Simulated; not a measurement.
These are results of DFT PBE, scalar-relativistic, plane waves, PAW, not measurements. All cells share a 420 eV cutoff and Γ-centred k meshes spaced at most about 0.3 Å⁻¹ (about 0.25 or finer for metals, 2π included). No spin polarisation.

Each guess is relaxed in cell and atoms at zero pressure, on a coarse mesh first where it starts far from rest and then on a converged one. The steps can't lower the symmetry of the start, but it can rise. Energies are static (0 K, no zero-point motion).

This guess for ZrC isn't its lowest structure:

```cif
data_structure
_symmetry_space_group_name_H-M 'P-6m2'
_symmetry_Int_Tables_number 187
_cell_length_a 3.4154
_cell_length_b 3.4154
_cell_length_c 3.2967
_cell_angle_alpha 90.000
_cell_angle_beta 90.000
_cell_angle_gamma 120.000
_cell_volume 33.30
loop_
_atom_site_label
_atom_site_type_symbol
_atom_site_symmetry_multiplicity
_atom_site_Wyckoff_symbol
_atom_site_fract_x
_atom_site_fract_y
_atom_site_fract_z
_atom_site_occupancy
Zr1 Zr 1 e 0.66667 0.33333 0.00000 1
C1 C 1 d 0.33333 0.66667 0.50000 1
```

Q: What does it relax into?

A: P-6m2 at 16.7 Å³/atom → P-6m2 (tungsten carbide type) at 13.6 Å³/atom. Conventional cell: a = 3.270 Å, c = 2.940 Å. Zr has 6 C at 2.39 Å and 2 Zr at 2.94 Å; C has 6 Zr at 2.39 Å.

```
CELL_PARAMETERS angstrom
3.26976 0.00000 0.00000
-1.63488 2.83169 0.00000
0.00000 0.00000 2.94007
ATOMIC_POSITIONS crystal
Zr 0.66667 0.33333 0.00000
C 0.33333 0.66667 0.50000
```

Q: How far does this end lie above the lowest form of ZrC relaxed in the same way, and what is that form?

A: It lies 0.72 eV/atom above the lowest of the 7 forms computed, a structure that the Crystallography Open Database (COD) lists, of the rock salt type. Space group Fm-3m (No. 225), cubic, a = 4.709 Å. Around Zr lie 6 C at 2.35 Å; around C lie 6 Zr at 2.35 Å. That form has 13.1 Å³/atom and no gap on its mesh, nor has the guess's end. Counting C atoms around Zr (those within 1.25 times the shortest such distance or 1.15 times the sum of covalent radii), the guess's end and the lowest form both have Zr 6.

Some candidate types were left out of the draw beforehand, so a known form may be missing.
